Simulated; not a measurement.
## Two runs on YHg

The cell is COD entry 1523310, as deposited and not checked against the literature; nothing was relaxed. The listed cell was then made from it by scaling, straining or moving an atom.

First run: DFT, LDA, PAW with the program's default frozen-core files, scalar-relativistic.

Command: `dft run input.yaml --threads 1 --pin off --max-ram 2048MiB --backend cpu --events-out ev --progress --plain --runs-dir out` The run took 4.7 s on 1 thread of Arm Neoverse V1 (shared host), peak memory 0.4 GiB.

```yaml
crystal:
  lattice:
    - [3.7304529249, 0.0, 0.0]
    - [0.0, 3.7304529249, 0.0]
    - [0.0, 0.0, 3.7304529249]
  atoms:
    - { symbol: "Y", position: [0.5, 0.5, 0.5] }
    - { symbol: Hg, position: [0.0, 0.0, 0.0] }
kpoints:
  mp_grid: { grid: [11, 11, 11] }
scf:
  occupations: { method: fermi_dirac, width: 0.08 }
hamiltonian:
  xc: lda
  pseudopotentials: { kind: paw }
output:
  forces: true
  stress: true
  eigenvalues: true
  efg: { contact_densities: true }
```

Result: converged; pressure -5.80 GPa; 6 SCF iterations.

Spin polarisation is left out, and whether a magnetic state lies lower isn't shown here.

No spin–orbit coupling, which matters for the heavy atoms here.

A second input differs as follows:

```diff
@@ -11,4 +11,6 @@
 scf:
   occupations: { method: fermi_dirac, width: 0.08 }
+  convergence: { dr2_threshold: 0.0 }
+  max_iter: 60
 hamiltonian:
   xc: lda
```

Q: What is wrong with it, and what does the program do?

A: The fault is a threshold that can't be met. The run refused before any iteration. The log ends:
```
Error: invalid value for `scf.convergence.dr2_threshold`: must be finite and > 0; got 0 eV
```
